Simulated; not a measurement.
Where the states of CSO lie

```yaml
crystal:
  lattice:
    - [3.29399, 1.90179, 2.02352]
    - [-3.29399, 1.90179, 2.02352]
    - [0.00000, -3.80357, 2.02352]
  atoms:
    - { symbol: C, position: [0.79770, 0.79770, 0.79770] }
    - { symbol: S, position: [0.54100, 0.54100, 0.54100] }
    - { symbol: O, position: [0.99149, 0.99149, 0.99149] }
```

The cell is the one relaxed in the Materials Project (mp-28240), not relaxed further here; entries there can be hypothetical.

Theory: DFT, PBE, all-electron LAPW, scalar-relativistic.

Settings: a Γ-centred 7×7×7 k mesh, Fermi–Dirac smearing of 0.02 eV, basis error target 1 meV/atom, no spin polarisation.

States per eV and cell, averaged over 0.6 eV, from -6.3 to 4.9 eV, with energies (bin centres) from the valence-band top; empty bins are left out. The partial columns, the largest 5 alone, are projections on Löwdin-orthogonalised atomic shells (those that the program's projection atoms carry: the occupied ones and, for some elements, an empty d or f shell; other empty shells have no column), summed over atoms of an element. Weights on diffuse s and p shells depend on that basis and aren't pure angular character.

```json
{"E (eV)": "-6.1", "total": "3.33", "O 2p": "1.66", "S 3p": "0.24", "C 2p": "0.02", "S 3s": "0.43", "O 2s": "0.68"}
{"E (eV)": "-4.9", "total": "0.16", "O 2p": "0.04", "S 3p": "0.06", "C 2p": "0.03", "S 3s": "0.03", "O 2s": "0.00"}
{"E (eV)": "-4.3", "total": "9.83", "O 2p": "4.06", "S 3p": "1.67", "C 2p": "2.86", "S 3s": "0.81", "O 2s": "0.11"}
{"E (eV)": "-3.7", "total": "0.01", "O 2p": "0.00", "S 3p": "0.00", "C 2p": "0.00", "S 3s": "0.00", "O 2s": "0.00"}
{"E (eV)": "-0.7", "total": "0.04", "O 2p": "0.01", "S 3p": "0.03", "C 2p": "0.00", "S 3s": "0.00", "O 2s": "0.00"}
{"E (eV)": "-0.1", "total": "6.63", "O 2p": "1.55", "S 3p": "4.68", "C 2p": "0.34", "S 3s": "0.00", "O 2s": "0.00"}
{"E (eV)": "4.7", "total": "0.10", "O 2p": "0.02", "S 3p": "0.02", "C 2p": "0.04", "S 3s": "0.00", "O 2s": "0.00"}
```

**Question.** Which of the resolved shells contributes most in the top eV of the valence band?

**Answer.** S 3p, with 71 % of all states there; O 2p follows with 23 %.

Run time: the run behind this (3 atoms in its input) took 2.9 min on one thread (processor not recorded). The program was a development build.
